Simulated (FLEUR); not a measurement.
# CuI: equation of state with PBEsol

The system is CuI.

```
I Cu
1.0
     4.09020    0.00000    0.00000
     0.00000    4.09020    0.00000
     0.00000    0.00000    6.55146
I Cu
2 2
Direct
  0.00000 0.50000 0.74303
  0.50000 0.00000 0.25697
  0.00000 0.00000 0.00000
  0.50000 0.50000 0.00000
```

Measurements of this composition are mostly on another form, of space group No. 216.

```
Program             : FLEUR MaX-R8.1 (later development tree)
Task                : equation of state
Functional          : PBEsol
Potentials or basis : all-electron
Basis               : FLAPW
Kmax                : 4.5 1/bohr
k mesh              : 7 × 7 × 4
Occupations         : fermi-dirac, width 0.05 eV
Spin                : no spin polarisation
```

| Quantity | Value |
| --- | --- |
| Equilibrium volume | 26.42 Å³/atom |
| Bulk modulus at fixed shape and positions | 50 GPa |
| Pressure derivative of the bulk modulus | 5.4 |

Energy against volume, from the lowest point:
```tsv
volume (Å³/atom)	energy (meV/atom)
25.757	2.64
26.305	0.00
26.853	1.00
27.401	5.22
27.949	12.24
28.497	21.75
29.045	33.37
```

Caveat: the cell was scaled at fixed shape and fractional positions, which overstates the stiffness of a crystal with free parameters, most of all of layers and chains; this functional lacks dispersion, which binds the layers, so the pressure and a relaxed spacing across them are unreliable; the run has no spin polarisation. Spin-orbit coupling is left out, which matters for the levels of I.
